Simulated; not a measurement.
Crystal: TaSeS.

```
Ta Se S
1.0
     3.43333    0.00000    0.00000
    -1.71666    2.97335    0.00000
     0.00000    0.00000    6.39995
Ta Se S
1 1 1
Direct
  0.00000 0.00000 0.01060
  0.66667 0.33333 0.74391
  0.33333 0.66667 0.24549
```

The cell comes from a database or a generator and needn't be the stable form of this composition.

Base run:

| Property | Result |
| --- | --- |
| Program | unnamed code |
| Functional | PBEsol |
| Potentials or basis | built-in PAW |
| Cutoff | 420 eV |
| Density cutoff | 1680 eV |
| k mesh | 9 × 9 × 4 |
| Occupations | fermi-dirac, width 0.05 eV |
| Spin | no spin polarisation |
| Hubbard terms | Ta d U = 4 eV |

Its results: band gap on the k mesh none (metal or under the smearing width); pressure -2.6 GPa; largest force 0.361 eV/Å.

**Question.** The run is repeated on the same cell with these changes: hubbard terms from Ta d U = 4 eV to Ta d U = 8 eV. What comes out?

**Answer.** Band gap on the k mesh none (metal or under the smearing width); pressure 0.2 GPa; largest force 0.327 eV/Å.

Caveats: this functional lacks dispersion, which binds the layers, so the pressure and a relaxed spacing across them are unreliable; U without spin polarisation on a metal has little footing; the PAW data sets come from PBE, with cores solved anew for the run's functional, which leaves a small shift of forces and pressure.

Not every run made on this cell is shown here.

Cost: of two timed runs behind this (PBEsol+U band structure; inputs of 3 atoms), the shorter took 24 s of wall time and the longer 29 s, on 2 threads of Intel Xeon at 2.5 GHz (Skylake/Cascade Lake). Launch command: `dft run input.yaml --threads 2 --pin off --max-ram 5632MiB --backend cpu --events-out ev --progress --plain --runs-dir out`. The hosts were shared with other jobs. The program was a development build.
